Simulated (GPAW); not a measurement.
**CuPd (Skaergaardite): single point with PBE**

CuPd (Skaergaardite):

```xyz
2
Lattice="2.9880 0.0000 0.0000 0.0000 2.9880 0.0000 0.0000 0.0000 2.9880" Properties=species:S:1:pos:R:3 pbc="T T T"
Pd    1.4940    1.4940    1.4940
Cu    0.0000    0.0000    0.0000
```

* Program: GPAW 26.7.0
* Task: single point
* Functional: PBE
* Potentials or basis: GPAW PAW data sets (gpaw-data 1.2.1)
* Cutoff: 500 eV
* Basis: pw
* k mesh: 7 × 7 × 7
* Occupations: fermi-dirac, width 0.05 eV
* Spin: no spin polarisation

The pressure is 4.4 GPa and the band gap on the k mesh is none (metal or under the smearing width).

Levels at points of the mesh, in eV from the Fermi level:
```
           k point  band 11  band 12  band 13  band 14  band 15  band 16  band 17  band 18
(0.00, 0.00, 0.00)    -1.08    -0.09    -0.09    -0.09     9.06     9.06     9.06    16.01
```

Wall time 5.9 s on 1 thread of Arm Neoverse V2, with other jobs on the host, peak memory 0.16 GiB.

Caveat: with these Cu and Au data sets, volumes or pressures lay over 1.5 % or 2 GPa off other programs in two to four cells of ten; the cutoff is short for stress and forces, so pressures can be off by a GPa or more.
